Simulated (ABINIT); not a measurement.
The system is HgS.

```
Hg S
1.0
     0.00000    2.92585    2.92585
     2.92585    0.00000    2.92585
     2.92585    2.92585    0.00000
Hg S
1 1
Direct
  0.00000 0.00000 0.00000
  0.75000 0.75000 0.75000
```

Measurements of this composition are mostly on another form, of space group No. 152.

```yaml
Program: ABINIT 10.8.3 (patched build)
Task: relaxation of cell and atoms
Functional: PBE
Potentials_or_basis: SPMS NC PBE v1.0
Cutoff: 626 eV
k_mesh: 6 × 6 × 6
Occupations: fermi-dirac, width 0.05 eV
Spin: no spin polarisation
```

At the start: pressure 4.2 GPa; volume 25.05 Å³/atom.

Problem. How do energy, volume and symmetry change on relaxing?

Solution. Over 5 steps the energy falls by 22.1 meV/atom and the volume is 26.86 Å³/atom (+7.2 %); space group F-43m (No. 216, to 0.05 Å).

The path:
```csv
step,energy change (eV),largest force (eV/Å),pressure (GPa),volume (Å³)
1,0.0000,0.0000,4.20,50.09
2,-0.0151,0.0000,3.31,50.74
3,-0.0439,0.0000,0.33,53.38
4,-0.0443,0.0000,0.03,53.69
5,-0.0443,0.0000,0.00,53.73
```

Final structure:
```xyz
2
Lattice="0.0000 2.9949 2.9949 2.9949 0.0000 2.9949 2.9949 2.9949 0.0000" Properties=species:S:1:pos:R:3 pbc="T T T"
Hg    0.0000    0.0000    0.0000
S     4.4924    4.4924    4.4924
```

The PBE cell relaxation behind this (2 atoms in its input) took 1.7 min of wall time on one thread of Arm Neoverse V2. Command: `abinit run.abi > log 2>&1`. The host was shared, so the time is rough.
